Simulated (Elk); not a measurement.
Band structure of Cd

```xyz
1
Lattice="-1.7843 1.7843 1.7843 1.7843 -1.7843 1.7843 1.7843 1.7843 -1.7843" Properties=species:S:1:pos:R:3 pbc="T T T"
Cd    0.0000    0.0000    0.0000
```

The cell is the one relaxed in the Materials Project (mp-2647135), not relaxed further here; entries there can be hypothetical.

All numbers below come from DFT, PBE, all-electron APW+lo, Dirac cores, scalar-relativistic bands (Elk 11.2.3 with local patches).

Sampling and basis: a Γ-centred 13×13×13 k mesh, Fermi–Dirac smearing of 0.0816 eV, R·Kmax = 8 on the mean sphere radius, lmax = 10, no spin polarisation; no run of a second program bears this one out, and levels, gaps and moments can depend on Elk's basis and start.

Points in fractions of the reciprocal vectors of this cell: Γ (0, 0, 0), H (0.5, -0.5, 0.5), N (0, 0, 0.5), P (0.25, 0.25, 0.25). The path joins them by straight lines in the order Γ–H–N–Γ–P–H–P–N; legs that retrace an earlier one aren't tabulated. Energies are in eV from the Fermi level.

Task: Is there a gap?

Result: none: bands cross the Fermi level, a metal.

Task: List the levels between -14 and 8 eV at the symmetry points.

Result: 
Γ: -9.17 (×3), -8.58 (×3)
H: -9.62 (×2), -8.26 (×3), 3.34 (×3), 5.46, 7.88 (×2)
N: -9.56, -9.47, -8.60, -8.55, -8.16, -2.02, -0.99
P: -9.12 (×3), -8.54 (×2), 0.88, 2.21 (×3)

Cost: the Elk run behind this needed 41 s on one thread of Arm Neoverse N1. The command was `OMP_NUM_THREADS=1 elk`. The host was shared with other jobs, which can slow a run.
